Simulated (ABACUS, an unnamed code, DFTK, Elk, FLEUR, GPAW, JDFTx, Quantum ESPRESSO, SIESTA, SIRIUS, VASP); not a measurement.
**One calculation of KF, 12 ways**

```xyz
2
Lattice="0.0000 2.6719 2.6719 2.6719 0.0000 2.6719 2.6719 2.6719 0.0000" Properties=species:S:1:pos:R:3 pbc="T T T"
K     0.0000    0.0000    0.0000
F     2.6719    2.6719    2.6719
```

Alike in all runs: task equation of state; functional PBEsol; k mesh 9 × 9 × 9; occupations fermi-dirac, width 0.05 eV; no spin polarisation; no spin-orbit coupling.

```tsv
program and potentials	plane-wave cutoff (eV)	notes	equilibrium volume (Å³/atom)	bulk modulus (GPa)
SIRIUS, PseudoDojo 0.4.1 PBEsol standard (scalar relativistic)	1152	-	18.63	33.2
SIRIUS, all-electron FP-LAPW, apw+lo standard	-	-	?	?
JDFTx, PseudoDojo-SR-PBEsol-0.4.1-standard with smoothed tails	1143	-	18.63	33.3
ABACUS, PseudoDojo NC SR 0.4.1 PBEsol standard, plane waves	1143	-	18.63	33.3
VASP, PBE PAW files F, K_sv, 520 eV	520	potentials made for PBE	18.83	33.0
unnamed code, all-electron LAPW, scalar-relativistic	-	-	18.68	33.2
Quantum ESPRESSO, GBRV 1.5 PBEsol	612	-	18.68	33.1
SIESTA, files PseudoDojo sr-pbesol-0.4.1-standard, DZP (energy shift 0.003 Ry; two zetas on semicore shells; d shell added on K)	-	atomic basis	18.39	38.9
Elk, all-electron APW+lo, large basis	-	-	18.68	33.1
DFTK, PseudoDojo SR PBEsol 0.4.1 standard (PBEsol)	1143	-	18.63	33.3
GPAW, PAW data sets generated for this functional	800	-	18.70	32.8
FLEUR, all-electron, FLAPW	-	-	18.68	33.1
```

Task: Estimate from the other rows what the run with SIRIUS, all-electron FP-LAPW, apw+lo standard gave.

Result: Equilibrium volume 18.66 Å³/atom; bulk modulus 33.4 GPa. The other rows, which needn't bracket it: equilibrium volume 18.39 to 18.83; bulk modulus 32.8 to 38.9.

Run times: PBEsol equation of state in the unnamed code, 43 s on one thread. The times give a sense of scale. The hosts were shared, and the unnamed code was a development build. Quantum ESPRESSO was version 7.5.
